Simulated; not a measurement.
**KAsF$_{6}$: input, output and frames of a trajectory**

The calculation used DFT PBE, scalar-relativistic, plane waves, PAW. The runs took a 420 eV cutoff, a shifted (0.5, 0.5, 0.5 steps) 2×2×2 mesh and Fermi–Dirac smearing (0.039 eV). The mesh is coarse. No spin polarisation.

16 atoms, starting at 1.01 times the perfect crystal's volume (space group R-3, the cell as given, not relaxed at this level); constant energy, velocities drawn at 450 K, fixed cell; 82 steps of 2 fs. The run is short and not equilibrated.

Self-consistency was reached.

It took 76 s on 4 threads of Intel(R) Xeon(R) 6975P-C (Granite Rapids), with other jobs on the host, peak memory 0.73 GiB.

Command:
```bash
dft run input.yaml --threads 4 --pin off --max-ram 5120MiB --backend cpu --events-out ev --progress --plain --runs-dir out
```

Input:
```yaml
crystal:
  lattice:
    - [-3.686205056, -2.1282314814, 4.8654508825]
    - [3.686205056, -2.1282314814, 4.8654508825]
    - [0.0, 4.2564629627, 4.8654508825]
  atoms:
    - { symbol: K, position: [0.25, 0.25, 0.25] }
    - { symbol: K, position: [0.75, 0.75, 0.75] }
    - { symbol: As, position: [0.0, 0.0, 0.0] }
    - { symbol: As, position: [0.5, 0.5, 0.5] }
    - { symbol: F, position: [0.439845, 0.481755, 0.785545] }
    - { symbol: F, position: [0.939845, 0.981755, 0.285545] }
    - { symbol: F, position: [0.785545, 0.439845, 0.481755] }
    - { symbol: F, position: [0.285545, 0.939845, 0.981755] }
    - { symbol: F, position: [0.481755, 0.785545, 0.439845] }
    - { symbol: F, position: [0.981755, 0.285545, 0.939845] }
    - { symbol: F, position: [0.060155, 0.018245, 0.714455] }
    - { symbol: F, position: [0.560155, 0.518245, 0.214455] }
    - { symbol: F, position: [0.714455, 0.060155, 0.018245] }
    - { symbol: F, position: [0.214455, 0.560155, 0.518245] }
    - { symbol: F, position: [0.018245, 0.714455, 0.060155] }
    - { symbol: F, position: [0.518245, 0.214455, 0.560155] }
basis:
  ecutwfc: 420
kpoints:
  mp_grid: { grid: [2, 2, 2], shift: [0.5, 0.5, 0.5] }
hamiltonian:
  xc: pbe
scf:
  occupations: { method: fermi_dirac, width: 0.0388 }
  lower_state_search: "off"
  convergence: { dr2_threshold: 1.0e-07 }
output:
  forces: true
  stress: true
md:
  timestep: 2.0
  n_steps: 82
  ensemble: nve
  temperature: 450.0
  initial_velocities: maxwell_boltzmann
  seed: 51635
```

Output (its end):
```
...
SCF converged after 7 iterations
Free energy (F): -22492.712122 eV
Harris-Foulkes:  -22492.712122 eV  (|F-HF|=1.06e-9)
Internal energy: -22492.712122 eV  (E = F + TS)
E sigma→0 (E₀):  -22492.712122 eV
Fermi energy:    3.950115 eV
--- Per-component energies (eV) ---
  E_band       = -1478.145906
  E_kinetic    = 3205.504831
  E_local      = -15173.301662  (includes V_loc(G=0)·N_el)
  E_nonlocal   = -415.633541
  E_hartree    = 6519.721702
  E_xc         = -1382.905937
  E_vxc        = -1712.668733  (∫ρ·V_xc dr)
  E_paw        = -7662.876072  (= ΣΔE_a)
  E_vpaw       = -421.515724  (= ΣTr[D̂ρ^β])
  E_aug_tail   = 0.024778  (compensation charges beyond the density's cutoff)
  E_ewald      = -7583.246221
  E_smearing   = -0.000000  (= −TS)
  E_closure    = -0.000000  (closes the sum)
  Σ components = -22492.712122   (vs F -22492.712122, Δ=0.00e0)
--- Forces (eV/Å), atoms counted from 1 ---
  atom   1  K     -0.02793617    -0.05278005     0.15038899
  atom   2  K     -0.04344230     0.13871225    -0.00193557
  atom   3  As    -0.64120030    -2.53430859     1.06716759
  atom   4  As     0.25120647    -1.66863267     0.75612747
  atom   5  F     -0.28540318     1.46605216     0.48351802
  atom   6  F      0.28065571     1.52246139     1.56945094
  atom   7  F     -1.18857191     0.46122913     0.36133282
  atom   8  F     -1.13324361    -0.33766391     0.78148443
  atom   9  F      1.30596165    -1.00527314     0.87991874
  atom  10  F      0.02379744     0.02802786    -0.17372605
  atom  11  F      0.26117308    -0.72391409    -0.68426455
  atom  12  F     -0.44854355    -0.73847027    -0.51126650
  atom  13  F      2.24374054     0.92421087    -1.50573739
  atom  14  F      1.20024206     0.59577121    -1.22966525
  atom  15  F     -0.94560684     1.25022069    -1.12011634
  atom  16  F     -0.85283393     0.67445317    -0.82267293
  max |Σ_I F_I| component: 9.60e-5 eV/Å
--- Stress (GPa, compression-positive) ---
        8.796883       0.077556      -1.239423
        0.077554       7.591448      -0.160687
       -1.239423      -0.160688       9.696238
  P = ⅓ Tr σ = 8.6949 GPa (86.949 kbar)
--- MD trajectory: 82 steps, t = 0.0 → 164.0 fs ---
  final state: T = 214.2 K   F+E_penalty+E_count = -22492.71212167 eV   E_kin = 0.415394 eV
  conserved energy: peak-to-peak 6.569e-3 eV (4.106e-4 eV/atom) over 164.0 fs
```

Frames along the run (Å, eV/Å; dE is the potential energy from the first frame):

```xyz
16
Lattice="-3.686 -2.128 4.865 3.686 -2.128 4.865 0.000 4.256 4.865" Properties=species:S:1:pos:R:3:forces:R:3 pbc="T T T" time_fs=0.00 dE_eV=0.0000 T_K=450
K     0.000    0.000    3.649    0.000    0.000    0.000
K     0.000    0.000   10.947    0.000    0.000    0.000
As    0.000    0.000    0.000    0.000    0.000    0.000
As    0.000    0.000    7.298    0.000    0.000    0.000
F     0.154    1.382    8.306    0.137    1.201    0.822
F     0.154   -2.874   10.739    0.137    1.201    0.822
F    -1.274   -0.557    8.306   -1.109   -0.482    0.822
F     2.412    1.571   10.739   -1.109   -0.482    0.822
F     1.120   -0.825    8.306    0.972   -0.719    0.822
F    -2.566    1.303   10.739    0.972   -0.719    0.822
F    -0.154    2.874    3.858   -0.137   -1.201   -0.822
F    -0.154   -1.382    6.290   -0.137   -1.201   -0.822
F    -2.412   -1.571    3.858    1.109    0.482   -0.822
F     1.274    0.557    6.290    1.109    0.482   -0.822
F     2.566   -1.303    3.858   -0.972    0.719   -0.822
F    -1.120    0.825    6.290   -0.972    0.719   -0.822
16
Lattice="-3.686 -2.128 4.865 3.686 -2.128 4.865 0.000 4.256 4.865" Properties=species:S:1:pos:R:3:forces:R:3 pbc="T T T" time_fs=12.00 dE_eV=-0.1294 T_K=515
K     0.034    0.021    3.691   -0.064    0.006   -0.054
K     0.011    0.039   10.963   -0.005   -0.088    0.010
As   -0.012    0.000    0.015    0.199   -2.136    0.007
As    0.018   -0.017    7.293   -0.800    0.359   -0.552
F     0.121    1.456    8.187    0.362    0.663    0.840
F     0.150   -2.892   10.765    0.244    0.840    0.975
F    -1.321   -0.544    8.311    0.203   -0.300    0.249
F     2.330    1.520   10.767    0.395    0.310   -0.403
F     1.166   -0.765    8.401   -0.140   -0.181   -0.307
F    -2.580    1.208   10.748    0.027    0.030    0.188
F    -0.191    2.860    3.773   -0.185    0.159    0.334
F    -0.140   -1.416    6.247    0.047   -0.410    0.165
F    -2.380   -1.633    3.859    0.753    0.381   -0.219
F     1.272    0.557    6.199    0.298   -0.102    0.056
F     2.654   -1.210    3.869   -1.402    0.564   -0.881
F    -1.197    0.801    6.290    0.069   -0.095   -0.410
16
Lattice="-3.686 -2.128 4.865 3.686 -2.128 4.865 0.000 4.256 4.865" Properties=species:S:1:pos:R:3:forces:R:3 pbc="T T T" time_fs=26.00 dE_eV=0.4069 T_K=241
K     0.071    0.045    3.737   -0.134   -0.041   -0.167
K     0.023    0.081   10.982   -0.090   -0.212    0.010
As   -0.022   -0.038    0.031    0.285    0.447   -0.723
As    0.021   -0.026    7.277   -0.896    1.203   -0.236
F     0.113    1.584    8.116    0.299   -1.320   -0.114
F     0.162   -2.858   10.865   -0.045   -1.309   -0.611
F    -1.355   -0.553    8.337    1.239    0.226   -0.425
F     2.269    1.487   10.767    1.124    0.685   -0.867
F     1.205   -0.710    8.482   -1.060    0.282   -1.281
F    -2.594    1.103   10.774   -0.714    0.771   -0.496
F    -0.248    2.858    3.705   -0.007    0.918    0.941
F    -0.120   -1.486    6.213    0.108    0.751    1.010
F    -2.289   -1.674    3.850   -0.955   -0.073    0.923
F     1.293    0.546    6.102   -0.666   -0.536    1.044
F     2.652   -1.069    3.822    0.426   -1.206    0.816
F    -1.277    0.766    6.256    1.084   -0.586    0.175
16
Lattice="-3.686 -2.128 4.865 3.686 -2.128 4.865 0.000 4.256 4.865" Properties=species:S:1:pos:R:3:forces:R:3 pbc="T T T" time_fs=38.00 dE_eV=0.1351 T_K=379
K     0.098    0.064    3.771   -0.151   -0.077   -0.292
K     0.030    0.108   10.999   -0.114   -0.241   -0.021
As   -0.024   -0.065    0.031    0.506    2.004   -0.671
As    0.006   -0.012    7.257   -0.307    0.902    0.013
F     0.130    1.607    8.054    0.093   -1.076   -0.074
F     0.172   -2.914   10.916   -0.042   -1.137   -0.726
F    -1.298   -0.547    8.333    0.410    0.201   -0.035
F     2.295    1.509   10.704   -0.029    0.207   -0.112
F     1.165   -0.647    8.459   -0.392   -0.060   -0.811
F    -2.655    1.065   10.764   -0.149    0.322   -0.209
F    -0.299    2.918    3.712    0.047    0.033    0.170
F    -0.095   -1.497    6.257   -0.017    0.402    0.720
F    -2.272   -1.711    3.904   -0.767    0.051    0.641
F     1.267    0.500    6.091   -0.209   -0.159    0.688
F     2.669   -1.030    3.833    0.603   -1.311    0.884
F    -1.271    0.695    6.233    0.518   -0.061   -0.163
16
Lattice="-3.686 -2.128 4.865 3.686 -2.128 4.865 0.000 4.256 4.865" Properties=species:S:1:pos:R:3:forces:R:3 pbc="T T T" time_fs=50.00 dE_eV=0.2195 T_K=336
K     0.120    0.081    3.794   -0.121   -0.077   -0.391
K     0.033    0.128   11.015   -0.101   -0.197   -0.090
As   -0.018   -0.058    0.020    0.071    1.027    0.139
As   -0.014    0.018    7.238    0.287   -0.250    0.065
F     0.153    1.562    7.991   -0.187    0.839    0.594
F     0.181   -3.043   10.921    0.264    0.682    0.443
F    -1.217   -0.528    8.331   -1.323   -0.102    0.847
F     2.314    1.544   10.637   -1.556   -0.456    0.858
F     1.103   -0.590    8.384    1.294   -0.855    0.699
F    -2.723    1.047   10.741    0.714   -0.638    0.398
F    -0.347    2.977    3.728    0.099   -1.178   -0.974
F    -0.073   -1.486    6.349   -0.269   -0.800   -0.145
F    -2.301   -1.741    3.998    0.990    0.583   -0.645
F     1.233    0.444    6.125    1.047    0.548   -0.629
F     2.724   -1.077    3.901   -0.344    0.118   -0.225
F    -1.234    0.622    6.195   -0.867    0.756   -0.945
16
Lattice="-3.686 -2.128 4.865 3.686 -2.128 4.865 0.000 4.256 4.865" Properties=species:S:1:pos:R:3:forces:R:3 pbc="T T T" time_fs=64.00 dE_eV=0.1997 T_K=346
K     0.139    0.097    3.803   -0.152   -0.045   -0.458
K     0.032    0.141   11.029   -0.106   -0.262   -0.173
As   -0.011   -0.039    0.013   -0.408   -2.601    1.130
As   -0.032    0.045    7.217    0.526   -1.246    0.484
F     0.162    1.578    7.967   -0.397    0.802    0.404
F     0.215   -3.129   10.972    0.235    1.283    0.832
F    -1.227   -0.508    8.390   -0.602    0.463   -0.089
F     2.222    1.551   10.620    0.115   -0.046    0.023
F     1.134   -0.595    8.350    0.535   -0.383    0.435
F    -2.750    0.979   10.740    0.140   -0.194   -0.184
F    -0.387    2.959    3.676    0.671   -0.003    0.015
F    -0.072   -1.533    6.447   -0.487   -0.245   -0.328
F    -2.252   -1.727    4.054    0.667    0.377   -0.678
F     1.274    0.424    6.116    0.286    0.348   -0.389
F     2.748   -1.109    3.951   -1.024    1.419   -1.176
F    -1.251    0.596    6.081    0.002    0.333    0.152
16
Lattice="-3.686 -2.128 4.865 3.686 -2.128 4.865 0.000 4.256 4.865" Properties=species:S:1:pos:R:3:forces:R:3 pbc="T T T" time_fs=76.00 dE_eV=0.4098 T_K=239
K     0.150    0.109    3.794   -0.170   -0.086   -0.418
K     0.026    0.143   11.034   -0.137   -0.395   -0.183
As   -0.012   -0.062    0.026   -0.292   -0.281    0.280
As   -0.037    0.046    7.209    0.884   -0.693    0.886
F     0.141    1.651    7.978   -0.310   -0.978   -0.389
F     0.260   -3.114   11.069   -0.268   -0.421   -0.911
F    -1.286   -0.458    8.440    0.615    0.770   -0.976
F     2.141    1.551   10.614    1.344    0.336   -0.514
F     1.206   -0.631    8.356   -0.911    0.432   -0.469
F    -2.758    0.902   10.729   -0.355    0.518   -0.560
F    -0.373    2.935    3.626    0.760    0.898    0.762
F    -0.107   -1.595    6.506   -0.410    0.886   -0.103
F    -2.161   -1.686    4.051   -1.408   -0.285    0.409
F     1.335    0.434    6.077   -0.990   -0.168    0.618
F     2.704   -1.046    3.918    0.620   -0.395    0.370
F    -1.272    0.603    5.988    1.029   -0.138    1.197
16
Lattice="-3.686 -2.128 4.865 3.686 -2.128 4.865 0.000 4.256 4.865" Properties=species:S:1:pos:R:3:forces:R:3 pbc="T T T" time_fs=88.00 dE_eV=0.3365 T_K=276
K     0.155    0.118    3.770   -0.124   -0.132   -0.280
K     0.017    0.131   11.034   -0.102   -0.358   -0.158
As   -0.019   -0.092    0.044    0.194    1.747   -0.533
As   -0.026    0.034    7.216    0.491    0.077    0.646
F     0.099    1.663    7.965    0.050   -1.037   -0.386
F     0.288   -3.121   11.109   -0.434   -0.807   -1.226
F    -1.308   -0.356    8.426    0.618    0.340   -0.697
F     2.147    1.572   10.576    0.746    0.108   -0.151
F     1.220   -0.640    8.335   -0.848    0.475   -0.265
F    -2.786    0.858   10.683   -0.064    0.297   -0.056
F    -0.307    2.968    3.624    0.279    0.434    0.321
F    -0.172   -1.601    6.555   -0.172    0.608   -0.254
F    -2.161   -1.661    4.072   -1.524   -0.361    0.548
F     1.333    0.434    6.078   -0.869   -0.315    0.630
F     2.696   -1.004    3.904    0.974   -0.988    0.845
F    -1.225    0.604    5.975    0.784   -0.087    1.016
16
Lattice="-3.686 -2.128 4.865 3.686 -2.128 4.865 0.000 4.256 4.865" Properties=species:S:1:pos:R:3:forces:R:3 pbc="T T T" time_fs=100.00 dE_eV=0.1711 T_K=360
K     0.156    0.123    3.736   -0.052   -0.135   -0.108
K     0.004    0.106   11.027   -0.062   -0.209   -0.133
As   -0.021   -0.092    0.054    0.733    1.762   -0.735
As   -0.007    0.024    7.234   -0.342    0.373   -0.148
F     0.061    1.610    7.929    0.615    0.720    0.386
F     0.287   -3.178   11.069   -0.223    0.176    0.012
F    -1.293   -0.233    8.367   -0.612   -0.635    0.642
F     2.199    1.598   10.531   -1.137   -0.570    0.759
F     1.181   -0.620    8.301    0.464   -0.281    0.958
F    -2.818    0.832   10.635    0.473   -0.263    0.675
F    -0.223    3.027    3.640   -0.431   -0.822   -0.912
F    -0.250   -1.569    6.585    0.044   -0.576   -0.504
F    -2.259   -1.659    4.128    0.500    0.291   -0.299
F     1.275    0.414    6.118    0.600   -0.144   -0.373
F     2.752   -1.025    3.946    0.082   -0.123    0.209
F    -1.128    0.601    6.028   -0.650    0.437   -0.428
16
Lattice="-3.686 -2.128 4.865 3.686 -2.128 4.865 0.000 4.256 4.865" Properties=species:S:1:pos:R:3:forces:R:3 pbc="T T T" time_fs=114.00 dE_eV=0.4291 T_K=228
K     0.154    0.122    3.693   -0.052   -0.121    0.077
K    -0.015    0.068   11.014   -0.027   -0.111   -0.159
As   -0.012   -0.065    0.050   -0.223   -2.341   -0.106
As    0.006    0.018    7.252   -1.028    0.208   -0.223
F     0.075    1.612    7.922    0.893    0.930    0.600
F     0.268   -3.219   11.038    0.087    1.265    1.498
F    -1.326   -0.148    8.354   -0.496   -1.019    0.759
F     2.175    1.580   10.536   -0.300   -0.400    0.224
F     1.171   -0.621    8.344    0.337   -0.443    0.812
F    -2.819    0.790   10.631    0.066    0.461    0.221
F    -0.162    3.033    3.589   -0.607   -0.361   -0.222
F    -0.334   -1.573    6.579    0.340   -0.223   -0.024
F    -2.309   -1.625    4.156    2.283    0.671   -0.993
F     1.265    0.375    6.131    1.179   -0.235   -0.586
F     2.812   -1.047    4.002   -1.355    1.238   -0.963
F    -1.075    0.637    6.050   -1.096    0.480   -0.915
16
Lattice="-3.686 -2.128 4.865 3.686 -2.128 4.865 0.000 4.256 4.865" Properties=species:S:1:pos:R:3:forces:R:3 pbc="T T T" time_fs=126.00 dE_eV=0.2194 T_K=336
K     0.151    0.116    3.658   -0.106   -0.175    0.289
K    -0.032    0.031   10.996    0.005   -0.087   -0.191
As   -0.005   -0.074    0.043    0.237   -0.185   -0.465
As   -0.002    0.019    7.263   -0.583    0.742   -0.111
F     0.153    1.678    7.959    0.407   -1.038   -0.152
F     0.254   -3.173   11.103   -0.139   -0.232   -0.527
F    -1.390   -0.149    8.397    0.919   -0.431   -0.359
F     2.126    1.534   10.562    1.130    0.217   -0.557
F     1.186   -0.653    8.441   -0.976    0.285   -0.619
F    -2.812    0.785   10.649   -0.161    0.861   -0.245
F    -0.155    3.008    3.525   -0.345    0.672    0.889
F    -0.382   -1.595    6.570    0.521    0.771    0.387
F    -2.206   -1.553    4.118   -0.683   -0.506    0.435
F     1.336    0.323    6.104   -0.430   -0.408    0.643
F     2.778   -0.992    3.993   -0.109   -0.261    0.022
F    -1.106    0.702    6.008    0.313   -0.225    0.562
16
Lattice="-3.686 -2.128 4.865 3.686 -2.128 4.865 0.000 4.256 4.865" Properties=species:S:1:pos:R:3:forces:R:3 pbc="T T T" time_fs=138.00 dE_eV=0.3979 T_K=245
K     0.143    0.104    3.633   -0.125   -0.199    0.421
K    -0.048   -0.009   10.972    0.026   -0.025   -0.189
As    0.004   -0.087    0.027   -0.235    2.045   -0.497
As   -0.019    0.032    7.273    0.217    0.534   -0.042
F     0.260    1.679    7.988   -0.085   -1.286   -0.403
F     0.232   -3.136   11.138   -0.118   -0.767   -1.413
F    -1.396   -0.183    8.421    0.911    0.090   -0.545
F     2.151    1.501   10.551    1.056    0.324   -0.574
F     1.138   -0.668    8.500   -0.994    0.396   -0.912
F    -2.811    0.836   10.652    0.309    0.202   -0.016
F    -0.174    3.025    3.519   -0.116    0.603    0.793
F    -0.393   -1.568    6.585    0.394    0.583    0.196
F    -2.137   -1.512    4.102   -1.647   -0.904    0.745
F     1.383    0.245    6.116   -1.091   -0.114    0.884
F     2.732   -0.950    3.980    0.728   -1.087    0.500
F    -1.121    0.754    5.999    0.772   -0.396    1.051
16
Lattice="-3.686 -2.128 4.865 3.686 -2.128 4.865 0.000 4.256 4.865" Properties=species:S:1:pos:R:3:forces:R:3 pbc="T T T" time_fs=152.00 dE_eV=0.0024 T_K=447
K     0.130    0.082    3.622   -0.075   -0.132    0.299
K    -0.067   -0.056   10.935    0.002    0.062   -0.122
As    0.011   -0.058    0.000    0.149    1.570    0.493
As   -0.034    0.057    7.282    0.725   -0.472    0.034
F     0.379    1.583    7.991   -0.268    0.745    0.172
F     0.198   -3.153   11.065    0.130    0.220   -0.192
F    -1.335   -0.215    8.408   -0.770    0.385    0.326
F     2.259    1.485   10.496   -0.792   -0.252    0.402
F     1.005   -0.658    8.498    0.578   -0.523    0.335
F    -2.780    0.911   10.657    0.666   -0.375    0.179
F    -0.207    3.088    3.568    0.046   -0.699   -0.737
F    -0.374   -1.498    6.614   -0.175   -0.930   -0.576
F    -2.192   -1.540    4.144   -0.229   -0.218   -0.145
F     1.351    0.147    6.200    0.031    0.412   -0.288
F     2.736   -0.987    4.002    0.102   -0.036   -0.250
F    -1.078    0.786    6.075   -0.121    0.243    0.070
16
Lattice="-3.686 -2.128 4.865 3.686 -2.128 4.865 0.000 4.256 4.865" Properties=species:S:1:pos:R:3:forces:R:3 pbc="T T T" time_fs=164.00 dE_eV=0.4594 T_K=214
K     0.115    0.058    3.625   -0.028   -0.053    0.150
K    -0.082   -0.095   10.899   -0.043    0.139   -0.002
As    0.017   -0.007   -0.015   -0.641   -2.534    1.067
As   -0.035    0.070    7.292    0.251   -1.669    0.756
F     0.461    1.544    8.004   -0.285    1.466    0.484
F     0.177   -3.150   10.987    0.281    1.522    1.569
F    -1.330   -0.213    8.415   -1.189    0.461    0.361
F     2.306    1.457   10.473   -1.133   -0.338    0.781
F     0.927   -0.686    8.515    1.306   -1.005    0.880
F    -2.708    0.952   10.672    0.024    0.028   -0.174
F    -0.231    3.099    3.569    0.261   -0.724   -0.684
F    -0.369   -1.495    6.601   -0.449   -0.738   -0.511
F    -2.254   -1.580    4.167    2.244    0.924   -1.506
F     1.323    0.091    6.255    1.200    0.596   -1.230
F     2.746   -1.023    4.002   -0.946    1.250   -1.120
F    -1.047    0.829    6.149   -0.853    0.674   -0.823
```